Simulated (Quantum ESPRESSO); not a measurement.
CSO:

```
CELL_PARAMETERS angstrom
3.29399 1.90179 2.02352
-3.29399 1.90179 2.02352
0.00000 -3.80357 2.02352
ATOMIC_POSITIONS crystal
S 0.54100 0.54100 0.54100
O 0.99149 0.99149 0.99149
C 0.79770 0.79770 0.79770
```

The cell comes from a database or a generator and needn't be the stable form of this composition.

Below is the output of Quantum ESPRESSO 7.5 for this cell. Logs are shortened: lines on timing, memory, paths and dates and some standing lists are left out, and cuts for length are marked.

```text
This program is part of the open-source Quantum ESPRESSO suite
     for quantum simulation of materials; please cite
         "P. Giannozzi et al., J. Phys.:Condens. Matter 21 395502 (2009);
         "P. Giannozzi et al., J. Phys.:Condens. Matter 29 465901 (2017);
         "P. Giannozzi et al., J. Chem. Phys. 152 154105 (2020);
     in publications or presentations arising from this work. More details at

     file O.pbe-n-kjpaw_psl.0.1.UPF: wavefunction(s)  2P renormalized
     file C.pbe-n-kjpaw_psl.1.0.0.UPF: wavefunction(s)  2S 2P renormalized
     Message from routine setup:
     using ibrav=0 with symmetry is DISCOURAGED, use correct ibrav instead

     Subspace diagonalization in iterative solution of the eigenvalue problem:
     a serial algorithm will be used

     G-vector sticks info
     --------------------
     sticks:   dense  smooth     PW     G-vecs:    dense   smooth      PW
     Sum        2295    1145    341                80101    28279    4653

     Using Slab Decomposition

     bravais-lattice index     =            0
     lattice parameter (alat)  =       8.1416  a.u.
     unit-cell volume          =     513.2618 (a.u.)^3
     number of atoms/cell      =            3
     number of atomic types    =            3
     number of electrons       =        16.00
     number of Kohn-Sham states=           14
     kinetic-energy cutoff     =      55.0000  Ry
     charge density cutoff     =     440.0000  Ry
     scf convergence threshold =      6.0E-10
     mixing beta               =       0.5000
     number of iterations used =            8  plain     mixing
     Exchange-correlation= SLA  PW   PBX  PBC
                           (   1   4   3   4   0   0   0)

     celldm(1)=   8.141580  celldm(2)=   0.000000  celldm(3)=   0.000000
     celldm(4)=   0.000000  celldm(5)=   0.000000  celldm(6)=   0.000000

     crystal axes: (cart. coord. in units of alat)
               a(1) = (   0.764561   0.441420   0.469675 )
               a(2) = (  -0.764561   0.441420   0.469675 )
               a(3) = (   0.000000  -0.882839   0.469675 )

     reciprocal axes: (cart. coord. in units 2 pi/alat)
               b(1) = (  0.653970  0.377570  0.709710 )
[... 51 lines left out ...]
         1        S      tau(   1) = (   0.0000000  -0.0000000   0.7622884  )
         2        O      tau(   2) = (   0.0000000  -0.0000000   1.3970388  )
         3        C      tau(   3) = (   0.0000000  -0.0000000   1.1239838  )

     number of k points=    44  Fermi-Dirac smearing, width (Ry)=  0.0037
                       cart. coord. in units 2pi/alat
        k(    1) = (   0.0000000   0.0000000   0.0000000), wk =   0.0058309
        k(    2) = (   0.0000000  -0.1078770   0.1013872), wk =   0.0349854
        k(    3) = (   0.0000000  -0.2157541   0.2027744), wk =   0.0349854
        k(    4) = (   0.0000000  -0.3236311   0.3041616), wk =   0.0349854
        k(    5) = (  -0.0934243  -0.0539385   0.2027744), wk =   0.0349854
        k(    6) = (  -0.0934243  -0.1618156   0.3041616), wk =   0.0699708
[... 36 lines left out ...]
        k(   43) = (   0.0000000   0.0000000   0.9124848), wk =   0.0116618
        k(   44) = (   0.0000000   0.6472623   0.3041616), wk =   0.0349854

     Dense  grid:    80101 G-vectors     FFT dimensions: (  60,  60,  60)

     Smooth grid:    28279 G-vectors     FFT dimensions: (  40,  40,  40)

     Initial potential from superposition of free atoms

     starting charge      15.9999, renormalised to      16.0000
     Starting wfcs are   12 randomized atomic wfcs +    2 random wfcs
     Checking if some PAW data can be deallocated...

     Self-consistent Calculation

     iteration #  1     ecut=    55.00 Ry     beta= 0.50
     Davidson diagonalization with overlap
     ethr =  1.00E-02,  avg # of iterations =  6.8

     total energy              =     -84.07128949 Ry
     estimated scf accuracy    <       0.31635862 Ry
[... 50 lines left out ...]
     iteration #  9     ecut=    55.00 Ry     beta= 0.50
     Davidson diagonalization with overlap
     ethr =  3.42E-10,  avg # of iterations =  2.1

     End of self-consistent calculation

          k = 0.0000 0.0000 0.0000 (  3537 PWs)   bands (ev):

   -22.8772 -15.1105  -8.1665  -5.8514  -5.8514  -5.8017  -1.8825  -1.8825
     3.2114   3.2114   3.9084   6.8268   9.9302   9.9302
[... 213 lines left out ...]
   -22.8580 -15.0367  -7.8782  -6.2485  -6.1713  -6.1631  -2.2132  -2.1789
     3.8837   3.9181   5.8678   7.7402   7.9410   9.8117

     the Fermi energy is     0.0767 ev

!    total energy              =     -84.18047594 Ry
     estimated scf accuracy    <          5.0E-10 Ry
     smearing contrib. (-TS)   =       0.00000000 Ry
     internal energy E=F+TS    =     -84.18047594 Ry

     The total energy is F=E-TS. E is the sum of the following terms:
     one-electron contribution =     -42.53557443 Ry
     hartree contribution      =      26.25722396 Ry
     xc contribution           =     -20.22999494 Ry
     ewald contribution        =     -31.97243463 Ry
     one-center paw contrib.   =     -15.69969589 Ry

     convergence has been achieved in   9 iterations

     Forces acting on atoms (cartesian axes, Ry/au):

     atom    1 type  1   force =     0.00000000    0.00000000   -0.01041099
     atom    2 type  2   force =     0.00000000    0.00000000   -0.01721609
     atom    3 type  3   force =     0.00000000    0.00000000    0.02762708

     Total force =     0.034177     Total SCF correction =     0.000016

     Computing stress (Cartesian axis) and pressure

          total   stress  (Ry/bohr**3)                   (kbar)     P=        1.19
   0.00001611   0.00000000   0.00000000            2.37        0.00        0.00
  -0.00000000   0.00001611   0.00000000           -0.00        2.37        0.00
   0.00000000   0.00000000  -0.00000801            0.00        0.00       -1.18

=------------------------------------------------------------------------------=
   JOB DONE.
=------------------------------------------------------------------------------=
```

Task: Write the input and the command behind it.

Result: Single point with PBE, no spin polarisation. The files as run (others can give the same):

pw.in
```
&CONTROL
  calculation = 'scf'
  prefix = 'pwscf'
  outdir = './tmp'
  pseudo_dir = './pseudo'
  tprnfor = .true.
  tstress = .true.
  disk_io = 'nowf'
/
&SYSTEM
  ibrav = 0
  nat = 3
  ntyp = 3
  ecutwfc = 55
  ecutrho = 440
  nbnd = 14
  occupations = 'smearing'
  smearing = 'fd'
  degauss = 0.00367493
/
&ELECTRONS
  conv_thr = 6d-10
  electron_maxstep = 120
  mixing_beta = 0.5
/
ATOMIC_SPECIES
S     32.0600 s_pbe_v1.4.uspp.F.UPF
O     15.9990 O.pbe-n-kjpaw_psl.0.1.UPF
C     12.0110 C.pbe-n-kjpaw_psl.1.0.0.UPF
CELL_PARAMETERS angstrom
   3.2939890256    1.9017854506    2.0235195782
  -3.2939890256    1.9017854506    2.0235195782
   0.0000000000   -3.8035709013    2.0235195782
ATOMIC_POSITIONS crystal
S      0.5410040000    0.5410040000    0.5410040000
O      0.9914930000    0.9914930000    0.9914930000
C      0.7977030000    0.7977030000    0.7977030000
K_POINTS automatic
7 7 7 0 0 0
```

Potentials or basis: SSSP 1.3 efficiency PBE.
Run with:
```sh
$ OMP_NUM_THREADS=1 pw.x -in pw.in > pw.out
```

Caveat: an odd mesh through Γ misses points on the zone boundary, where band edges often lie.

Time and hardware: a run of the PBE single point behind this (3 atoms in its input) took 32 s (wall time) on one thread of Intel Xeon Platinum 8488C (Sapphire Rapids). The host was shared, so the time is rough.
